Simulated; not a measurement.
**SrO: the effect of functional**

Crystal: SrO.

```
Sr O
1.0
     3.52944    0.00000    0.00000
    -1.76472    3.05658    0.00000
     0.00000    0.00000    6.17558
Sr O
2 2
Direct
  0.66667 0.33333 0.75000
  0.33333 0.66667 0.25000
  0.00000 0.00000 0.50000
  0.00000 0.00000 0.00000
```

Measurements of this composition are mostly on another form, of space group No. 225.

The cell isn't the ideal one: volume scaled by 0.98.

Alike in all runs:

```yaml
Program: an electronic-structure code
Task: single point
Potentials_or_basis: all-electron LAPW, scalar-relativistic
Cutoff: 201 eV (chosen from the basis error)
Basis_error_allowed: 0.002 eV/atom
k_mesh: 9 × 9 × 5
Occupations: fermi-dirac, width 0.05 eV
Spin: no spin polarisation
```

**Question.** One run gave: gap on the mesh 2.97 eV; pressure -4.0 GPa. Which functional did it use?
A. PBEsol
B. LDA
C. r2SCAN

**Answer.** B.

| functional | gap on the mesh (eV) | pressure (GPa) |
| --- | --- | --- |
| LDA | 2.97 | -4.0 |
| PBEsol | 3.03 | -0.7 |
| r2SCAN | 3.57 | 1.4 |

Caveats: an odd mesh through Γ misses points on the zone boundary, where band edges often lie.

Runs at the PBE level aren't shown here.

Wall-clock times with 4 atoms in the input: LDA single point, 13 s; PBEsol single point, 14 s; r2SCAN single point, 16 s. They ran on 2 threads of Intel Xeon at 2.7 GHz. The times give a sense of scale, and aren't a controlled comparison. The hosts were shared, and the program was a development build.
